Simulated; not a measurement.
# TaS2 (P-3m1): further runs

The runs below take TaS2 through single point, equation of state, with PBE.

Everything below comes from runs of the program. Logs are shortened: lines on timing, memory, paths and dates and some standing lists are left out, and cuts for length are marked.

### Step 1. Starting point

Symmetry: P-3m1, No. 164, trigonal system. The conventional cell has a = 3.350 Å, b = 3.350 Å, c = 5.860 Å, α = 90.00°, β = 90.00°, γ = 120.00°. Around Ta (site symmetry -3m) lie 6 S at 2.43 Å. S (site symmetry 3m) is surrounded by 3 Ta at 2.43 Å.

### Step 2. Single point, PBE, 17.85 Å³/atom (volume scaled by 0.94)

input.yaml

```yaml
crystal:
  lattice:
    - [3.2816134642, 0.0, 0.0]
    - [-1.6408067321, 2.8419606254, 0.0]
    - [0.0, 0.0, 5.7403745971]
  atoms:
    - { symbol: Ta, position: [0.0, 0.0, 0.0] }
    - { symbol: S, position: [0.6666666667, 0.3333333333, 0.75] }
    - { symbol: S, position: [0.3333333333, 0.6666666667, 0.25] }
hamiltonian:
  xc: pbe
  pseudopotentials: { kind: paw, partial_waves: polarizable }
kpoints:
  mp_grid: { grid: [9, 9, 5] }
scf:
  occupations: { method: fermi_dirac, width: 0.05 }
output:
  forces: true
  stress: true
  eigenvalues: true
```

Potentials or basis: built-in PAW polarizable.

Started as:

```sh
$ dft run input.yaml --threads 2 --pin off --max-ram 5120MiB --backend cpu --events-out ev --progress --plain --runs-dir out
```

Output:

```text
Warning: RAYON_NUM_THREADS=2 ignored (pool sized by the plan → 2); use --threads N
Engine: dft, aarch64-unknown-linux-gnu
Pseudopotentials: kind: paw
Pseudopotential: Ta, paw, valence charge 13, recommended cutoff 420 eV (normal), Ta.paw
Pseudopotential: S, paw, valence charge 6, recommended cutoff 420 eV (normal), S.paw
Functional definition: PBE
  parameter kappa = 0.804
  parameter beta = 0.06672455060314922
  exchange = pbe_x(kappa = kappa, mu = beta*pi^2/3)
  correlation = pbe_c(beta = beta)
Crystal: 3 atoms, lattice volume = 53.536 Å³
Basis set: ecut = 420 eV, 1051 PW (Γ), exchange–correlation on 48×48×80 points (8 copies of the dense FFT grid, shifted against one another)
Bands: 17, of which v1, the nominal top of the filled ones, is band 13 counted from 1 (12 counted from 0)
Symmetry: 12 space group operations
Space group: P-3m1 (ITA 164), of the structure as read, at distance tolerance 3.8e-5 Å
k-points: 50 of 405
Non-local potential: Ta, projectors of the file, l = 0: 3, l = 1: 2, l = 2: 2, l = 3: 1
Non-local potential: S, projectors of the file, l = 0: 2, l = 1: 2, l = 2: 2
PAW form: soft (Blöchl's): semilocal exchange-correlation on the pseudo side does not see the compensation charge
PAW one-centre angular grid: Ta, 590 points (default); XC on 64 Gauss nodes
PAW one-centre angular grid: S, 110 points (default); XC on 64 Gauss nodes
Initial density: superposition of atomic densities (neutral atoms: chi_scale 0, normalization atom), corrected by the library's trained network
Initial wavefunctions: pseudopotential atomic-orbital guess
Functional: x = pbe(κ = 0.804, μ = 0.2195149727645171), c = pbe(β = 0.06672455060314922)
Partial waves of S: polarizable
Partial waves of Ta: polarizable
SCF iter   1: F=—  HF=-11739.056263 eV  |F-HF|=—  |Δ(HF+E_count)|=         —  Δρ=2.64e-3  dr2=5.97e-3  ethr=1.77e-3  ⟨swp⟩=6.0  Hψ=4921  notcnv=0
preconditioner: auto → Kerker (q_TF=auto, 2.403 Å⁻¹)  [metal: Δε(μ)=0.007 eV  Ē_g=9.368 eV  σ=0.050 eV  W_gap=0.04  n_scr=10 (ndim 8)  ℏωp=20.9 eV  f_vac=0.009  D(μ)=1.80/eV (n_scr^D=22)]
SCF iter   2: F=—  HF=-11739.053148 eV  |F-HF|=—  |Δ(HF+E_count)|=   3.12e-3  Δρ=1.35e-3  dr2=1.57e-3  ethr=2.39e-5  ⟨swp⟩=2.3  Hψ=1484  notcnv=0
SCF iter   3: F=—  HF=-11739.053342 eV  |F-HF|=—  |Δ(HF+E_count)|=   1.94e-4  Δρ=2.69e-4  dr2=1.78e-4  ethr=6.30e-6  ⟨swp⟩=2.0  Hψ=1172  notcnv=0
SCF iter   4: F=—  HF=-11739.053334 eV  |F-HF|=—  |Δ(HF+E_count)|=   7.62e-6  Δρ=1.21e-4  dr2=3.25e-5  ethr=7.10e-7  ⟨swp⟩=2.0  Hψ=1178  notcnv=0
SCF iter   5: F=—  HF=-11739.053398 eV  |F-HF|=—  |Δ(HF+E_count)|=   6.42e-5  Δρ=5.31e-5  dr2=2.75e-6  ethr=1.30e-7  ⟨swp⟩=2.0  Hψ=1173  notcnv=0
SCF iter   6: F=—  HF=-11739.053400 eV  |F-HF|=—  |Δ(HF+E_count)|=   1.29e-6  Δρ=1.26e-5  dr2=1.48e-7  ethr=1.10e-8  ⟨swp⟩=2.1  Hψ=1181  notcnv=0
SCF iter   7: F=-11739.053400 eV  HF=-11739.053400 eV  |F-HF|=2.19e-9  |Δ(HF+E_count)|=   1.40e-7  Δρ=2.71e-6  dr2=4.69e-9  ethr=4.00e-10  ⟨swp⟩=6.0  Hψ=3630  notcnv=0
SCF 1 converged in 7 iterations: F = -11739.053400 eV  dr2 = 4.69e-9
SCF converged after 7 iterations
Free energy (F): -11739.053400 eV
Harris-Foulkes:  -11739.053400 eV  (|F-HF|=2.19e-9)
Internal energy: -11739.039293 eV  (E = F + TS)
E sigma→0 (E₀):  -11739.046347 eV
Entropy (-TS):   -0.014106 eV (-4.702 meV/atom)
Fermi energy:    11.650915 eV
--- Per-component energies (eV) ---
  E_band       = -163.536070
  E_kinetic    = 589.436479
  E_local      = -1380.048842  (includes V_loc(G=0)·N_el)
  E_nonlocal   = 72.620139
  E_hartree    = 531.261704
  E_xc         = -416.456545
  E_vxc        = -383.922318  (∫ρ·V_xc dr)
  E_paw        = -9598.254115  (= ΣΔE_a)
  E_vpaw       = -124.146650  (= ΣTr[D̂ρ^β])
  E_aug_tail   = 0.000157  (compensation charges beyond the density's cutoff)
  E_ewald      = -1537.598270
  E_smearing   = -0.014106  (= −TS)
  E_closure    = -0.000000  (closes the sum)
  Σ components = -11739.053400   (vs F -11739.053400, Δ=0.00e0)
--- Forces (eV/Å), atoms counted from 1 ---
  atom   1  Ta     0.00000000    -0.00000000     0.00000000
  atom   2  S      0.00000000     0.00000000    -2.40529195
  atom   3  S      0.00000000    -0.00000000     2.40529195
  max |Σ_I F_I| component: 6.94e-18 eV/Å
--- Stress (GPa, compression-positive) ---
       18.600860       0.000000       0.000000
        0.000000      18.600860      -0.000000
        0.000000      -0.000000      23.590232
  P = ⅓ Tr σ = 20.2640 GPa (202.640 kbar)
--- Band table (eV; the first three rows and the last of 50) ---
  k-point 0: bands = ["-56.8610", "-23.4542", "-23.3702", "-23.3702", "-3.9066", "-1.5564", "4.2884", "7.1449", "7.1449", "10.3124", "10.9254", "10.9254", "11.6513", "11.6513", "11.8981", "16.0108", "16.0108"]
  k-point 1: bands = ["-56.8610", "-23.4544", "-23.3702", "-23.3702", "-3.8201", "-1.7472", "4.6680", "7.1550", "7.1550", "9.3937", "10.8711", "10.8711", "11.6396", "11.6396", "12.5063", "16.1719", "16.1719"]
  k-point 2: bands = ["-56.8610", "-23.4545", "-23.3701", "-23.3701", "-3.6472", "-2.0738", "5.4723", "7.1717", "7.1717", "8.1461", "10.7869", "10.7869", "11.6200", "11.6200", "13.0239", "16.4520", "16.4520"]
  k-point 49: bands = ["-56.8402", "-23.6421", "-23.6421", "-23.3636", "-1.4975", "-1.4975", "5.7618", "5.7618", "5.9135", "7.7909", "7.9553", "7.9553", "12.9755", "13.2507", "13.2507", "16.9692", "16.9692"]
```

Wall time 1.3 s (2 threads of Arm Neoverse V1, shared host); peak memory 0.38 GiB.

Results:

- Free energy: -11739.0534 eV
- Pressure: 20.3 GPa
- Largest force: 2.405 eV/Å
- Band gap on the k mesh: none (metal or under the smearing width)

Caveat: this functional lacks dispersion, which binds the layers, so the pressure and a relaxed spacing across them are unreliable; forces of over 1 eV/Å show positions far from the minimum, so gaps and moduli don't describe the material at rest.

### Step 3. Single point, PBE, 18.23 Å³/atom (volume scaled by 0.96)

input.yaml: that of step 2 with these lines changed.

```diff
@@ -2,5 +2,5 @@
   lattice:
-    - [3.2816134642, 0.0, 0.0]
-    - [-1.6408067321, 2.8419606254, 0.0]
-    - [0.0, 0.0, 5.7403745971]
+    - [3.3047241796, 0.0, 0.0]
+    - [-1.6523620898, 2.8619750921, 0.0]
+    - [0.0, 0.0, 5.7808011022]
   atoms:
```

Potentials or basis: built-in PAW polarizable.

Started as:

```sh
$ dft run input.yaml --threads 2 --pin off --max-ram 5120MiB --backend cpu --events-out ev --progress --plain --runs-dir out
```

It took 1.3 s on 2 threads of Arm Neoverse V1, shared host; peak memory 0.38 GiB.

The run converged. Its results:

```
Free energy            : -11739.1828 eV
Pressure               : 16.2 GPa
Largest force          : 1.986 eV/Å
Band gap on the k mesh : none (metal or under the smearing width)
```

Caveat: this functional lacks dispersion, which binds the layers, so the pressure and a relaxed spacing across them are unreliable; forces of over 1 eV/Å show positions far from the minimum, so gaps and moduli don't describe the material at rest.

### Step 4. Single point, PBE, 18.60 Å³/atom (volume scaled by 0.98)

input.yaml: that of step 3 with these lines changed.

```diff
@@ -2,5 +2,5 @@
   lattice:
-    - [3.3047241796, 0.0, 0.0]
-    - [-1.6523620898, 2.8619750921, 0.0]
-    - [0.0, 0.0, 5.7808011022]
+    - [3.3275161011, 0.0, 0.0]
+    - [-1.6637580505, 2.8817134751, 0.0]
+    - [0.0, 0.0, 5.8206699559]
   atoms:
@@ -20 +20,5 @@
   eigenvalues: true
+  write_density: true
+  write_potential: true
+  elf: true
+  volumetric_format: npy
```

Started as:

```sh
$ dft run input.yaml --threads 2 --pin off --max-ram 5120MiB --backend cpu --events-out ev --progress --plain --runs-dir out
```

Run time: 2 s. Hardware: 2 threads of Arm Neoverse V1, shared host; peak memory 0.39 GiB.

It converged, with:

| Property | Result |
| --- | --- |
| Free energy | -11739.2845 eV |
| Pressure | 12.5 GPa |
| Largest force | 1.596 eV/Å |
| Band gap on the k mesh | none (metal or under the smearing width) |

Caveat: this functional lacks dispersion, which binds the layers, so the pressure and a relaxed spacing across them are unreliable; forces of over 1 eV/Å show positions far from the minimum, so gaps and moduli don't describe the material at rest.

### Step 5. Single point, PBE, 18.98 Å³/atom

input.yaml: that of step 4 with these lines changed.

```diff
@@ -2,5 +2,5 @@
   lattice:
-    - [3.3275161011, 0.0, 0.0]
-    - [-1.6637580505, 2.8817134751, 0.0]
-    - [0.0, 0.0, 5.8206699559]
+    - [3.35, 0.0, 0.0]
+    - [-1.675, 2.9011851027, 0.0]
+    - [0.0, 0.0, 5.86]
   atoms:
```

Started as:

```sh
$ dft run input.yaml --threads 2 --pin off --max-ram 5120MiB --backend cpu --events-out ev --progress --plain --runs-dir out
```

Run time: 1.7 s. Hardware: 2 threads of Arm Neoverse V1, shared host; peak memory 0.39 GiB.

It converged, with:

- Free energy: -11739.3613 eV
- Pressure: 9.2 GPa
- Largest force: 1.232 eV/Å
- Band gap on the k mesh: none (metal or under the smearing width)

Caveat: this functional lacks dispersion, which binds the layers, so the pressure and a relaxed spacing across them are unreliable; forces of over 1 eV/Å show positions far from the minimum, so gaps and moduli don't describe the material at rest.

### Step 6. Single point, PBE, 19.36 Å³/atom (volume scaled by 1.02)

input.yaml: that of step 5 with these lines changed.

```diff
@@ -2,5 +2,5 @@
   lattice:
-    - [3.35, 0.0, 0.0]
-    - [-1.675, 2.9011851027, 0.0]
-    - [0.0, 0.0, 5.86]
+    - [3.372186077, 0.0, 0.0]
+    - [-1.6860930385, 2.920398809, 0.0]
+    - [0.0, 0.0, 5.898809078]
   atoms:
@@ -20,5 +20 @@
   eigenvalues: true
-  write_density: true
-  write_potential: true
-  elf: true
-  volumetric_format: npy
```

Potentials or basis: built-in PAW polarizable.

Started as:

```sh
$ dft run input.yaml --threads 2 --pin off --max-ram 5120MiB --backend cpu --events-out ev --progress --plain --runs-dir out
```

Run time: 1.3 s. Hardware: 2 threads of Arm Neoverse V1, shared host; peak memory 0.38 GiB.

Results (log left out):

```
Free energy            : -11739.4154 eV
Pressure               : 6.1 GPa
Largest force          : 0.893 eV/Å
Band gap on the k mesh : none (metal or under the smearing width)
```

Caveat: this functional lacks dispersion, which binds the layers, so the pressure and a relaxed spacing across them are unreliable.

### Step 7. Single point, PBE, 19.74 Å³/atom (volume scaled by 1.04)

input.yaml: that of step 6 with these lines changed.

```diff
@@ -2,5 +2,5 @@
   lattice:
-    - [3.372186077, 0.0, 0.0]
-    - [-1.6860930385, 2.920398809, 0.0]
-    - [0.0, 0.0, 5.898809078]
+    - [3.3940840028, 0.0, 0.0]
+    - [-1.6970420014, 2.939362969, 0.0]
+    - [0.0, 0.0, 5.9371141064]
   atoms:
```

Started as:

```sh
$ dft run input.yaml --threads 2 --pin off --max-ram 5120MiB --backend cpu --events-out ev --progress --plain --runs-dir out
```

Wall time 1.3 s (2 threads of Arm Neoverse V1, shared host); peak memory 0.38 GiB.

It converged, with:

```
Free energy            : -11739.4489 eV
Pressure               : 3.4 GPa
Largest force          : 0.577 eV/Å
Band gap on the k mesh : none (metal or under the smearing width)
```

Caveat: this functional lacks dispersion, which binds the layers, so the pressure and a relaxed spacing across them are unreliable.

### Step 8. Single point, PBE, 20.12 Å³/atom (volume scaled by 1.06)

input.yaml: that of step 7 with these lines changed.

```diff
@@ -2,5 +2,5 @@
   lattice:
-    - [3.3940840028, 0.0, 0.0]
-    - [-1.6970420014, 2.939362969, 0.0]
-    - [0.0, 0.0, 5.9371141064]
+    - [3.4157029551, 0.0, 0.0]
+    - [-1.7078514776, 2.9580855309, 0.0]
+    - [0.0, 0.0, 5.9749311394]
   atoms:
```

Started as:

```sh
$ dft run input.yaml --threads 2 --pin off --max-ram 5120MiB --backend cpu --events-out ev --progress --plain --runs-dir out
```

It took 1.3 s on 2 threads of Arm Neoverse V1, shared host; peak memory 0.38 GiB.

The run converged. Its results:

* Free energy: -11739.4639 eV
* Pressure: 0.9 GPa
* Largest force: 0.282 eV/Å
* Band gap on the k mesh: none (metal or under the smearing width)

Caveat: this functional lacks dispersion, which binds the layers, so the pressure and a relaxed spacing across them are unreliable.

### Step 9. Equation of state, PBE

Potentials or basis: built-in PAW polarizable.

No new run: the results of the series are fitted here.

Results:

* Equilibrium volume: 20.26 Å³/atom (rough: see the caveat)
* Bulk modulus at fixed shape and positions: 123 GPa (rough)

Energy against volume, from the lowest point:
| volume (Å³/atom) | energy (meV/atom) |
| --- | --- |
| 17.845 | 136.82 |
| 18.225 | 93.70 |
| 18.605 | 59.78 |
| 18.984 | 34.19 |
| 19.364 | 16.16 |
| 19.744 | 4.97 |
| 20.123 | 0.00 |

Caveat: the minimum lies near or beyond the end of the volumes run; the cell was scaled at fixed shape and fractional positions, which overstates the stiffness of a crystal with free parameters, most of all of layers and chains; this functional lacks dispersion, which binds the layers, so the pressure and a relaxed spacing across them are unreliable.
